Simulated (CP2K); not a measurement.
TiRu in CP2K: the effect of functional

TiRu:

```
CELL_PARAMETERS angstrom
3.06700 0.00000 0.00000
0.00000 3.06700 0.00000
0.00000 0.00000 3.06700
ATOMIC_POSITIONS crystal
Ru 0.00000 0.00000 0.00000
Ti 0.50000 0.50000 0.50000
```

Alike in all runs:

* Program: CP2K 2026.2
* Potentials or basis: POTENTIAL_UZH Ru GTH-PBE-q16, Ti GTH-PBE-q12; TZVP-MOLOPT-PBE-GTH basis
* Density cutoff: 9184 eV
* k mesh: 9 × 9 × 9
* Occupations: fermi-dirac, width 0.05 eV
* Spin: no spin polarisation

```tsv
functional	pressure (GPa)
LDA	-7.9
PBEsol	-3.0
revPBE	7.1
PW91	4.4
HLE16	-36.4
MS2	?
```

What does the run with functional MS2 give?

Pressure 0.5 GPa.

Caveats: the potentials were made for another functional, which shifts forces and pressure; the basis of atomic orbitals isn't converged, which shifts pressures, moduli and gaps; the potentials were made for a functional far from this one (some runs); the cell as given lies far from equilibrium (some runs).

Runs at the PBE level aren't shown here.

Run times: 6 timed runs behind this (inputs of 2 atoms) needed 63 s to 2.8 min of wall time each (median 67 s), on one thread of AMD EPYC 9R45 (Zen 5). The hosts were shared, so the times are rough.
